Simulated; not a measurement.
ZnO (P6_3mc), frozen normal mode

The calculation used DFT PBE, scalar-relativistic, plane waves, PAW. Cutoff 420 eV, Γ-centred 12×12×6 k-points, Gaussian smearing of 0.05 eV. No spin polarisation. Energies are free energies at this smearing, counted from the undisturbed cell; pressure is positive in compression.

The undisturbed cell (as given, not relaxed at this level; it stands at 4.9 GPa):

```
Zn O
1.0
     3.24940    0.00000    0.00000
    -1.62470    2.81406    0.00000
     0.00000    0.00000    5.20380
Zn O
2 2
Direct
  0.33333 0.66667 0.00000
  0.66667 0.33333 0.50000
  0.33333 0.66667 0.38210
  0.66667 0.33333 0.88210
```

A zone-centre mode of this cell is frozen in: each atom moves by x times its row below, so x is the largest displacement.
```
atom ux uy uz
 Zn1   1.000  0.000  0.000
 Zn2  -1.000  0.000  0.000
  O3  -0.840  0.000  0.000
  O4   0.840  0.000  0.000
```

| x (Å) | ΔE (meV/cell) | force along the mode (eV/Å) | pressure (GPa) | gap on the mesh (eV) |
| --- | --- | --- | --- | --- |
| -0.1200 | 31.6 | 0.54 | 4.5 | 0.79 |
| -0.0600 | 7.8 | 0.26 | 4.8 | 0.80 |
| 0.0000 | 0.0 | 0.00 | 4.9 | 0.80 |
| 0.0150 | 0.5 | -0.06 | 4.9 | 0.80 |
| 0.0300 | 1.9 | -0.13 | 4.9 | 0.80 |
| 0.0450 | 4.4 | -0.19 | 4.9 | 0.80 |
| 0.0750 | 12.2 | -0.33 | 4.8 | 0.79 |
| 0.0900 | 17.6 | -0.40 | 4.7 | 0.79 |
| 0.1050 | 24.0 | -0.47 | 4.6 | 0.79 |

By symmetry 0.1200 repeats -0.1200, -0.0900 repeats 0.0900, 0.0600 repeats -0.0600, -0.0300 repeats 0.0300 in energy, with the opposite slope along the path.

Run times: 9 of the runs behind this (PBE single point; inputs of 4 atoms) needed 9.7 to 20 s of wall time each (median 16 s), on 1 to 2 threads of AMD EPYC 7R43 (Zen 3) or Arm Neoverse V1. Launch command of the longest: `dft run input.yaml --threads 2 --pin off --max-ram 5120MiB --backend cpu --events-out ev --progress --plain --runs-dir out`. The hosts were shared, so the times are rough. The program was a development build.
